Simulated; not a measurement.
# ScCuS2: the band gap up the ladder of functionals

One table from this session's results is given with a row withheld; the runs are named, their logs left out.

The runs shown are made with an electronic-structure code. PAW datasets, plane waves. Calculated at 0 K for a non-magnetic cell.

**The structure to begin with**

The cell was relaxed beforehand with r2SCAN.

Space group P3m1 (No. 156), trigonal; conventional cell a = 3.734 Å, c = 5.998 Å, 18.10 Å³ an atom. Around Sc lie 6 S at 2.54–2.66 Å; around Cu lie 4 S at 2.26–2.31 Å; around S lie 1 Cu at 2.26 Å and 3 Sc at 2.54 Å; around S lie 3 Cu at 2.31 Å and 3 Sc at 2.66 Å.

Coordinates:

```cif
data_structure
_symmetry_space_group_name_H-M 'P3m1'
_symmetry_Int_Tables_number 156
_cell_length_a 3.7337
_cell_length_b 3.7337
_cell_length_c 5.9984
_cell_angle_alpha 90.000
_cell_angle_beta 90.000
_cell_angle_gamma 120.000
_cell_volume 72.42
loop_
_atom_site_label
_atom_site_type_symbol
_atom_site_symmetry_multiplicity
_atom_site_Wyckoff_symbol
_atom_site_fract_x
_atom_site_fract_y
_atom_site_fract_z
_atom_site_occupancy
Sc1 Sc 1 a 0.00000 0.00000 0.00232 1
Cu1 Cu 1 b 0.33333 0.66667 0.40127 1
S1 S 1 b 0.33333 0.66667 0.77797 1
S2 S 1 c 0.66667 0.33333 0.26124 1
```

The first run:

Input file input.yaml:

```yaml
crystal:
  lattice:
    - [3.733713087, 0.0, 0.0]
    - [-1.8668565435, 3.2334903838, 0.0]
    - [0.0, 0.0, 5.9984085692]
  atoms:
    - { symbol: Sc, position: [0.0, 0.0, 0.0023210971] }
    - { symbol: Cu, position: [0.3333333333, 0.6666666667, 0.4012709822] }
    - { symbol: S, position: [0.3333333333, 0.6666666667, 0.7779658027] }
    - { symbol: S, position: [0.6666666667, 0.3333333333, 0.261242118] }
kpoints:
  mp_grid: { grid: [12, 12, 4] }
  band_path:
    path:
      - [[0.0, 0.0, 0.0], [0.5, 0.0, 0.0], [0.333333333333, 0.333333333333, 0.0], [0.0, 0.0, 0.0], [0.0, 0.0, 0.5], [0.5, 0.0, 0.5], [0.333333333333, 0.333333333333, 0.5], [0.0, 0.0, 0.5]]
      - [[0.5, 0.0, 0.5], [0.5, 0.0, 0.0]]
      - [[0.333333333333, 0.333333333333, 0.5], [0.333333333333, 0.333333333333, 0.0]]
    npoints: 10
hamiltonian:
  xc: pbe
scf:
  occupations: { method: fermi_dirac, width: 0.02 }
  n_extra_bands: 5
output:
  forces: true
  stress: true
  eigenvalues: true
```

Started as:

```bash
dft run input.yaml --threads 2 --pin off --max-ram 2211MiB --backend cpu --events-out ev --progress --plain --runs-dir out
```

Steps of the session up to this table: PBE bands along the symmetry lines; r2SCAN; Single point with HSE06; Single point with PBE0; LDA; DDH-PBE0; Hartree-Fock at the same geometry; LC-ωPBE.

One of the session's tables, all rows but one given; the rest of the session is left out.

```
       level  gap (eV)
         PBE      0.85
      r2SCAN      1.08
       HSE06      1.88
        PBE0      2.56
         LDA      0.77
    DDH-PBE0      1.46
Hartree-Fock         ?
     LC-ωPBE      6.44
```

**Question.** Estimate the row for Hartree-Fock.

**Answer.** gap (eV): 8.82. In the column «gap (eV)» it is the highest.

Meshes: PBE 12×12×4, r2SCAN 12×12×4, HSE06 6×6×4, PBE0 6×6×4, LDA 12×12×4, DDH-PBE0 6×6×4, Hartree-Fock 6×6×4, LC-ωPBE 6×6×4.

PBE reaches 45 % of the HSE06 value, and r2SCAN 58 %. PBE0 lies 0.68 eV above HSE06, which differs from it by screening the long-range exchange.

Caveats from the session: Warnings in the runs' records: stress scf threshold loose, stress exchange threshold loose.

Time and hardware: 8 timed runs behind this (inputs of 4 atoms) took 4 s to 2.3 min of wall time each (median 77 s), on 2 threads (processor not recorded). For example: LDA single point, 4 s; PBE band structure, 5.8 s; r2SCAN single point, 8.8 s; LC-wPBE single point, 63 s; PBE0 single point, 90 s; HSE06 single point, 91 s. The times give a sense of scale, and aren't a controlled comparison. The program was a development build.
